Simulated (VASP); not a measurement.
ErC2 under changes of volume

One of the cells (13.201 Å³/atom); the others are scaled copies at fixed shape and fractional positions:

```xyz
3
Lattice="-1.8007 1.8007 3.0535 1.8007 -1.8007 3.0535 1.8007 1.8007 -3.0535" Properties=species:S:1:pos:R:3 pbc="T T T"
Er    0.0000    0.0000    0.0000
C     0.0000    0.0000    2.4052
C     0.0000    0.0000    3.7017
```

The cell comes from a database or a generator and needn't be the stable form of this composition.

```yaml
Program: VASP 6.6.1
Functional: PBE
Potentials_or_basis: VASP PAW PBE potentials, release 64 (Er, C)
Cutoff: 520 eV
k_mesh: 10 × 10 × 10
Occupations: fermi-dirac, width 0.05 eV
Spin: collinear spin, ferromagnetic start
Starting_moments: "[3.0, 0.0, 0.0] μB"
```

```tsv
volume (Å³/atom)	energy over the lowest point (meV/atom)	pressure (GPa)	moment (μB per cell)	largest force (eV/Å)
12.662	40.11	12.5	2.51	0.609
12.932	26.25	8.6	2.50	0.155
13.201	?	?	?	?
13.740	0.00	0.2	2.50	1.346
14.009	1.67	-2.2	2.49	1.761
```

What does the run at 13.201 Å³/atom give?

Energy over the lowest point 9.77 meV/atom; pressure 5.7 GPa; moment 2.50 μB per cell; largest force 0.432 eV/Å.

The energies don't lie on one smooth curve, so no fit is given. The run at 12.932 Å³/atom lies farthest off, from a change of basis, grid or state.

Energies are extrapolated to zero smearing.

Caveats: the magnetic or orbital state may not be the lowest; without U or exact exchange the f levels are misplaced, which can close gaps and shift moments and volumes; forces of over 1 eV/Å show positions far from the minimum, so gaps and moduli don't describe the material at rest (some runs).

Run times: 5 timed runs behind this (PBE equation of state; inputs of 3 atoms) took 8.2 to 9.7 min of wall time each (median 8.8 min), on one MPI rank of AMD EPYC 9R45 (Zen 5). Launch command: `mpirun -np 1 vasp_std > vasp.out`. The hosts were shared with other jobs.
